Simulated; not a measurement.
Relaxing lithium (bcc)

Computed with DFT, PBE, plane waves (420 eV) with PAW, scalar-relativistic.

k-point mesh 13×13×13, Fermi-Dirac smearing 0.1 eV, no spin polarisation. Cell and atoms relax.

Starting structure:

```
Li
1.0
    -1.75465    1.75465    1.75465
     1.75465   -1.75465    1.75465
     1.75465    1.75465   -1.75465
Li
1
Direct
  0.00000 0.00000 0.00000
```

Task: What cell does the relaxation end in?

Result: Im-3m with a = 3.431 Å; 20.19 Å³ per atom against 21.61 at the start (-6.6 %).

Task: How much energy does the relaxation gain?

Result: 3.6 meV per atom.

The PBE relaxation behind this took 4.4 s of wall time on one thread (processor not recorded). The program was a development build.
